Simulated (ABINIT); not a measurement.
# HgTe (Fm-3m) in ABINIT: equation of state

How stiff is HgTe in PBE, and what volume does it want? The cell is scaled to several volumes.

Program: ABINIT 10.8.3 (patched build). These are calculated values, not measurements. Logs are shortened: lines on timing, memory, paths and dates and some standing lists are left out, and cuts for length are marked. The log counts tension as positive stress, the text compression.

**1. Starting point**

The structure is cubic, space group Fm-3m (No. 225). The conventional cell has a = 6.360 Å, b = 6.360 Å, c = 6.360 Å, α = 90.00°, β = 90.00°, γ = 90.00°. Hg (site symmetry m-3m) is surrounded by 6 Te at 3.18 Å. Te (site symmetry m-3m) has 6 Hg at 3.18 Å as nearest neighbours.

Measurements of this composition are mostly on another form, of space group No. 216.

**2. Equation of state, PBE**

The input, run.abi:

```
ndtset 7
getwfk -1
scalecart1 3*0.9795861087
scalecart2 3*0.9864848297
scalecart3 3*0.9932883884
scalecart4 3*1.0000000000
scalecart5 3*1.0066227096
scalecart6 3*1.0131594038
scalecart7 3*1.0196128224

pp_dirpath "./"
pseudos "Hg.GGA_PBE-JTH.xml, Te.GGA_PBE-JTH.xml"

acell 3*1.0 Angstrom
rprim
     0.0000000000     3.1800000000     3.1800000000
     3.1800000000     0.0000000000     3.1800000000
     3.1800000000     3.1800000000     0.0000000000
ntypat 2
znucl 80 52
natom 2
typat 1 2
xred
     0.0000000000     0.0000000000     0.0000000000
     0.5000000000     0.5000000000     0.5000000000

ecut 517.016339 eV
pawecutdg 38.0

kptopt 1
ngkpt 7 7 7
nshiftk 1
shiftk 0.0 0.0 0.0

ixc 11

nband 13
occopt 3
tsmear 0.00183747

nstep 100
tolvrs 1.0e-9

iomode 3
prtwf 1
prtden 0
prteig 0
prtebands 0
enunit 1
```

Potentials or basis: JTH PAW PBE v2.0.

Launch:

```console
$ abinit run.abi > log 2>&1
```

run.abo:

```text
.Version 10.8.3 of ABINIT
 DATASET    1 : space group Fm -3 m (#225); Bravais cF (face-center cubic)
================================================================================
 Values of the parameters that define the memory need for DATASET  1.
     intxc =       0    ionmov =       0      iscf =      17    lmnmax =      18
     lnmax =       6     mgfft =      36  mpssoang =       3    mqgrid =    3001
     natom =       2  nloc_mem =       2    nspden =       1   nspinor =       1
    nsppol =       1      nsym =      48    n1xccc =       1    ntypat =       2
    occopt =       3   xclevel =       2
       mpw =        1631          nfft =       46656          nkpt =          20
 PAW method is used; the additional fine FFT grid is defined by:
   mgfftf=        48    nfftf =    110592
================================================================================
================================================================================
[... 71 lines left out ...]
 DATASET    7 : space group Fm -3 m (#225); Bravais cF (face-center cubic)
================================================================================
 Values of the parameters that define the memory need for DATASET  7.
     intxc =       0    ionmov =       0      iscf =      17    lmnmax =      18
     lnmax =       6     mgfft =      36  mpssoang =       3    mqgrid =    3001
     natom =       2  nloc_mem =       2    nspden =       1   nspinor =       1
    nsppol =       1      nsym =      48    n1xccc =       1    ntypat =       2
    occopt =       3   xclevel =       2
       mpw =        1841          nfft =       46656          nkpt =          20
 PAW method is used; the additional fine FFT grid is defined by:
   mgfftf=        50    nfftf =    125000
================================================================================
================================================================================

--------------------------------------------------------------------------------
------------- Echo of variables that govern the present computation ------------
--------------------------------------------------------------------------------
 -outvars: echo values of preprocessed input variables --------
            acell      1.8897261259E+00  1.8897261259E+00  1.8897261259E+00 Bohr
              amu      2.00590000E+02  1.27600000E+02
             ecut      1.90000000E+01 Hartree
           enunit           1
           getwfk          -1
              ixc          11
           jdtset        1    2    3    4    5    6    7
         kptrlatt        7    0    0      0    7    0      0    0    7
          kptrlen1     5.82749142E+01
          kptrlen2     5.86853145E+01
          kptrlen3     5.90900536E+01
          kptrlen4     5.94893228E+01
          kptrlen5     5.98833033E+01
          kptrlen6     6.02721668E+01
          kptrlen7     6.06560763E+01
            natom           2
            nband          13
           ndtset           7
            ngfft          36      36      36
          ngfftdg1         48      48      48
          ngfftdg2         48      48      48
          ngfftdg3         48      48      48
          ngfftdg4         48      48      48
          ngfftdg5         48      48      48
          ngfftdg6         48      48      48
          ngfftdg7         50      50      50
             nkpt          20
            nstep         100
             nsym          48
           ntypat           2
           occopt           3
        pawecutdg      3.80000000E+01 Hartree
         pawxcdev           0
           prtden           0
        prtebands           0
           prteig           0
            rprim1     0.0000000000E+00  3.1150838257E+00  3.1150838257E+00
                       3.1150838257E+00  0.0000000000E+00  3.1150838257E+00
                       3.1150838257E+00  3.1150838257E+00  0.0000000000E+00
            rprim2     0.0000000000E+00  3.1370217584E+00  3.1370217584E+00
                       3.1370217584E+00  0.0000000000E+00  3.1370217584E+00
                       3.1370217584E+00  3.1370217584E+00  0.0000000000E+00
            rprim3     0.0000000000E+00  3.1586570751E+00  3.1586570751E+00
                       3.1586570751E+00  0.0000000000E+00  3.1586570751E+00
                       3.1586570751E+00  3.1586570751E+00  0.0000000000E+00
            rprim4     0.0000000000E+00  3.1800000000E+00  3.1800000000E+00
                       3.1800000000E+00  0.0000000000E+00  3.1800000000E+00
                       3.1800000000E+00  3.1800000000E+00  0.0000000000E+00
            rprim5     0.0000000000E+00  3.2010602165E+00  3.2010602165E+00
                       3.2010602165E+00  0.0000000000E+00  3.2010602165E+00
                       3.2010602165E+00  3.2010602165E+00  0.0000000000E+00
            rprim6     0.0000000000E+00  3.2218469041E+00  3.2218469041E+00
                       3.2218469041E+00  0.0000000000E+00  3.2218469041E+00
                       3.2218469041E+00  3.2218469041E+00  0.0000000000E+00
            rprim7     0.0000000000E+00  3.2423687752E+00  3.2423687752E+00
                       3.2423687752E+00  0.0000000000E+00  3.2423687752E+00
                       3.2423687752E+00  3.2423687752E+00  0.0000000000E+00
          spgroup         225
           tolvrs      1.00000000E-09
           tsmear      1.83747000E-03 Hartree
            typat      1  2
           useylm           1
           xangst1     0.0000000000E+00  0.0000000000E+00  0.0000000000E+00
                       3.1150838257E+00  3.1150838257E+00  3.1150838257E+00
           xangst2     0.0000000000E+00  0.0000000000E+00  0.0000000000E+00
                       3.1370217584E+00  3.1370217584E+00  3.1370217584E+00
           xangst3     0.0000000000E+00  0.0000000000E+00  0.0000000000E+00
                       3.1586570751E+00  3.1586570751E+00  3.1586570751E+00
           xangst4     0.0000000000E+00  0.0000000000E+00  0.0000000000E+00
                       3.1800000000E+00  3.1800000000E+00  3.1800000000E+00
           xangst5     0.0000000000E+00  0.0000000000E+00  0.0000000000E+00
                       3.2010602165E+00  3.2010602165E+00  3.2010602165E+00
           xangst6     0.0000000000E+00  0.0000000000E+00  0.0000000000E+00
                       3.2218469041E+00  3.2218469041E+00  3.2218469041E+00
           xangst7     0.0000000000E+00  0.0000000000E+00  0.0000000000E+00
                       3.2423687752E+00  3.2423687752E+00  3.2423687752E+00
            xcart1     0.0000000000E+00  0.0000000000E+00  0.0000000000E+00
                       5.8866552898E+00  5.8866552898E+00  5.8866552898E+00
            xcart2     0.0000000000E+00  0.0000000000E+00  0.0000000000E+00
                       5.9281119745E+00  5.9281119745E+00  5.9281119745E+00
            xcart3     0.0000000000E+00  0.0000000000E+00  0.0000000000E+00
                       5.9689967976E+00  5.9689967976E+00  5.9689967976E+00
            xcart4     0.0000000000E+00  0.0000000000E+00  0.0000000000E+00
                       6.0093290804E+00  6.0093290804E+00  6.0093290804E+00
            xcart5     0.0000000000E+00  0.0000000000E+00  0.0000000000E+00
                       6.0491271218E+00  6.0491271218E+00  6.0491271218E+00
            xcart6     0.0000000000E+00  0.0000000000E+00  0.0000000000E+00
                       6.0884082683E+00  6.0884082683E+00  6.0884082683E+00
            xcart7     0.0000000000E+00  0.0000000000E+00  0.0000000000E+00
                       6.1271889844E+00  6.1271889844E+00  6.1271889844E+00
             xred      0.0000000000E+00  0.0000000000E+00  0.0000000000E+00
                       5.0000000000E-01  5.0000000000E-01  5.0000000000E-01
            znucl       80.00000   52.00000

================================================================================

 chkinp: Checking input parameters for consistency, jdtset=   1.

 chkinp: Checking input parameters for consistency, jdtset=   2.

 chkinp: Checking input parameters for consistency, jdtset=   3.

 chkinp: Checking input parameters for consistency, jdtset=   4.
[... 22 lines left out ...]
 Real(R)+Recip(G) space primitive vectors, cartesian coordinates (Bohr,Bohr^-1):
 R(1)=  0.0000000  5.8866553  5.8866553  G(1)= -0.0849379  0.0849379  0.0849379
 R(2)=  5.8866553  0.0000000  5.8866553  G(2)=  0.0849379 -0.0849379  0.0849379
 R(3)=  5.8866553  5.8866553  0.0000000  G(3)=  0.0849379  0.0849379 -0.0849379
 Unit cell volume ucvol=  4.0797712E+02 bohr^3
 Angles (23,13,12)=  6.00000000E+01  6.00000000E+01  6.00000000E+01 degrees

 Coarse grid specifications (used for wave-functions):

 getcut: wavevector=  0.0000  0.0000  0.0000  ngfft=  36  36  36
         ecut(hartree)=     19.000   => boxcut(ratio)=   2.20382

 getcut : COMMENT -
  Note that boxcut > 2.2 ; recall that boxcut=Gcut(box)/Gcut(sphere) = 2
  is sufficient for exact treatment of convolution.
  Such a large boxcut is a waste : you could raise ecut
  e.g. ecut=   23.069998 Hartrees makes boxcut=2

 Fine grid specifications (used for densities):

 getcut: wavevector=  0.0000  0.0000  0.0000  ngfft=  48  48  48
         ecut(hartree)=     38.000   => boxcut(ratio)=   2.07779

--- Pseudopotential description ------------------------------------------------
- pspini: atom type   1  psp file is ./Hg.GGA_PBE-JTH.xml
 Pseudopotential format is: paw10
 basis_size (lnmax)=  6 (lmn_size= 18), orbitals=   0   0   1   1   2   2
 Spheres core radius: rc_sph= 2.40020299
 Shapefunction is SIN type: shapef(r)=[sin(pi*r/rshp)/(pi*r/rshp)]**2
 Radius for shape functions =  2.25617906
 Compensation charge density is not taken into account in XC energy/potential

- pspini: atom type   2  psp file is ./Te.GGA_PBE-JTH.xml
 Pseudopotential format is: paw10
 basis_size (lnmax)=  4 (lmn_size=  8), orbitals=   0   0   1   1
 Spheres core radius: rc_sph= 2.31107438
 Shapefunction is SIN type: shapef(r)=[sin(pi*r/rshp)/(pi*r/rshp)]**2
 Radius for shape functions =  2.10488624
 Compensation charge density is not taken into account in XC energy/potential

   2.75286751E+03                                ecore*ucvol(ha*bohr**3)
--------------------------------------------------------------------------------

[... 7 lines left out ...]

     iter   Etot(hartree)      deltaE(h)  residm     nres2
 ETOT  1  -50.433068728947    -5.043E+01 4.974E-02 8.204E+00
 ETOT  2  -50.592465988454    -1.594E-01 4.961E-03 1.028E+01
 ETOT  3  -50.550090262631     4.238E-02 1.772E-03 3.445E+00
 ETOT  4  -50.542131088327     7.959E-03 5.528E-04 1.970E-01
 ETOT  5  -50.542715582035    -5.845E-04 2.240E-04 7.261E-02
 ETOT  6  -50.542866182333    -1.506E-04 1.415E-04 8.623E-02
 ETOT  7  -50.542644306409     2.219E-04 6.679E-05 1.091E-02
 ETOT  8  -50.542678760060    -3.445E-05 5.558E-05 3.157E-03
 ETOT  9  -50.542681761265    -3.001E-06 3.912E-05 2.365E-03
 ETOT 10  -50.542685370810    -3.610E-06 2.176E-05 2.566E-03
[... 1227 lines left out ...]
 Cartesian components of stress tensor (hartree/bohr^3)
  sigma(1 1)=  1.66997577E-04  sigma(3 2)=  0.00000000E+00
  sigma(2 2)=  1.66997577E-04  sigma(3 1)=  0.00000000E+00
  sigma(3 3)=  1.66997577E-04  sigma(2 1)=  0.00000000E+00

-Cartesian components of stress tensor (GPa)         [Pressure= -4.9132E+00 GPa]
- sigma(1 1)=  4.91323834E+00  sigma(3 2)=  0.00000000E+00
- sigma(2 2)=  4.91323834E+00  sigma(3 1)=  0.00000000E+00
- sigma(3 3)=  4.91323834E+00  sigma(2 1)=  0.00000000E+00

== END DATASET(S) ==============================================================
================================================================================

 -outvars: echo values of variables after computation  --------
            acell      1.8897261259E+00  1.8897261259E+00  1.8897261259E+00 Bohr
           etotal1    -5.0542680143E+01
           etotal2    -5.0542034946E+01
           etotal3    -5.0541189092E+01
           etotal4    -5.0540174948E+01
           etotal5    -5.0539012057E+01
           etotal6    -5.0537722722E+01
           etotal7    -5.0536331561E+01
            fcart1    -0.0000000000E+00 -0.0000000000E+00 -0.0000000000E+00
                      -0.0000000000E+00 -0.0000000000E+00 -0.0000000000E+00
            fcart2    -0.0000000000E+00 -0.0000000000E+00 -0.0000000000E+00
                      -0.0000000000E+00 -0.0000000000E+00 -0.0000000000E+00
            fcart3    -0.0000000000E+00 -0.0000000000E+00 -0.0000000000E+00
                      -0.0000000000E+00 -0.0000000000E+00 -0.0000000000E+00
            fcart4    -0.0000000000E+00 -0.0000000000E+00 -0.0000000000E+00
                      -0.0000000000E+00 -0.0000000000E+00 -0.0000000000E+00
            fcart5    -0.0000000000E+00 -0.0000000000E+00 -0.0000000000E+00
                      -0.0000000000E+00 -0.0000000000E+00 -0.0000000000E+00
            fcart6    -0.0000000000E+00 -0.0000000000E+00 -0.0000000000E+00
                      -0.0000000000E+00 -0.0000000000E+00 -0.0000000000E+00
            fcart7    -0.0000000000E+00 -0.0000000000E+00 -0.0000000000E+00
                      -0.0000000000E+00 -0.0000000000E+00 -0.0000000000E+00
            rprim1     0.0000000000E+00  3.1150838257E+00  3.1150838257E+00
[... 30 lines left out ...]
           strten6     1.5584500920E-04  1.5584500920E-04  1.5584500920E-04
                       0.0000000000E+00  0.0000000000E+00  0.0000000000E+00
           strten7     1.6699757676E-04  1.6699757676E-04  1.6699757676E-04
                       0.0000000000E+00  0.0000000000E+00  0.0000000000E+00
           xangst1     0.0000000000E+00  0.0000000000E+00  0.0000000000E+00
                       3.1150838257E+00  3.1150838257E+00  3.1150838257E+00
           xangst2     0.0000000000E+00  0.0000000000E+00  0.0000000000E+00
                       3.1370217584E+00  3.1370217584E+00  3.1370217584E+00
           xangst3     0.0000000000E+00  0.0000000000E+00  0.0000000000E+00
                       3.1586570751E+00  3.1586570751E+00  3.1586570751E+00
           xangst4     0.0000000000E+00  0.0000000000E+00  0.0000000000E+00
                       3.1800000000E+00  3.1800000000E+00  3.1800000000E+00
           xangst5     0.0000000000E+00  0.0000000000E+00  0.0000000000E+00
                       3.2010602165E+00  3.2010602165E+00  3.2010602165E+00
           xangst6     0.0000000000E+00  0.0000000000E+00  0.0000000000E+00
                       3.2218469041E+00  3.2218469041E+00  3.2218469041E+00
           xangst7     0.0000000000E+00  0.0000000000E+00  0.0000000000E+00
                       3.2423687752E+00  3.2423687752E+00  3.2423687752E+00
             xred      0.0000000000E+00  0.0000000000E+00  0.0000000000E+00
                       5.0000000000E-01  5.0000000000E-01  5.0000000000E-01
 Calculation completed.
```

It took 2.5 min on 1 thread of Arm Neoverse V1, shared host; peak memory 0.16 GiB.

What came out:

```
Equilibrium volume : 28.95 Å³/atom (rough: see the caveat)
Bulk modulus       : 48 GPa (rough)
```

Energy against volume, from the lowest point:
```
volume (Å³/atom)  energy (meV/atom)
          30.228               0.00
          30.871               8.78
          31.514              20.29
          32.157              34.08
          32.801              49.91
          33.444              67.45
          34.087              86.38
```

Caveat: pressures at fixed basis lie under the slope of the energies; the minimum lies near or beyond the end of the volumes run.
